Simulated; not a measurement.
Runs of the program on TlIO3. The structure is trigonal, space group R3m (No. 160). Conventional cell: a = 6.302 Å, b = 6.302 Å, c = 7.966 Å, α = 90.00°, β = 90.00°, γ = 120.00°. Around Tl (site symmetry 3m) lie 9 O at 2.94 to 3.20 Å. I (site symmetry 3m) is surrounded by 3 O at 1.82 Å. O (site symmetry m) has 1 I at 1.82 Å as nearest neighbours. The cell comes from a database or a generator and needn't be the stable form of this composition.

| level | gap on the mesh (eV) | pressure (GPa) | relaxed volume (Å³/atom) |
| --- | --- | --- | --- |
| PBEsol+D3(BJ)-ATM | 2.50 | 0.0 | 17.77 |
| PBEsol+D3(BJ) | (a) | 0.0 | 17.75 |
| PBEsol+D4 | 2.47 | 0.0 | 17.64 |
| PBEsol | (c) | 0.0 | (b) |

Alike in all rows: task relaxation of cell and atoms; potentials or basis built-in PAW; no spin polarisation; cell relaxed; k mesh 6 × 6 × 6; cutoff (eV) 420; smearing fermi-dirac 0.05 eV.

Estimate the missing entries.

(a) 2.51; (b) 17.71; (c) 2.34.

Caveats: the plane-wave basis is chosen anew once the cell has moved, so the energies of steps on either side of that aren't comparable; spin-orbit coupling is left out, which as a rule narrows the gap of such compounds by several tenths of an eV; the PAW data sets come from PBE, with cores solved anew for the run's functional, which leaves a small shift of forces and pressure.

A k mesh can miss the band edges, and the runs leave out spin-orbit coupling on I, Tl.

Timing: 4 timed runs behind this (inputs of 5 atoms) took 27 to 55 s of wall time each, on 2 threads of Arm Neoverse V2. Of these: PBEsol cell relaxation, 27 s; PBEsol+D3(BJ) cell relaxation, 43 s; PBEsol+D4 cell relaxation, 55 s. This isn't a like-for-like benchmark. The hosts were shared, so the times are rough. The program was a development build.
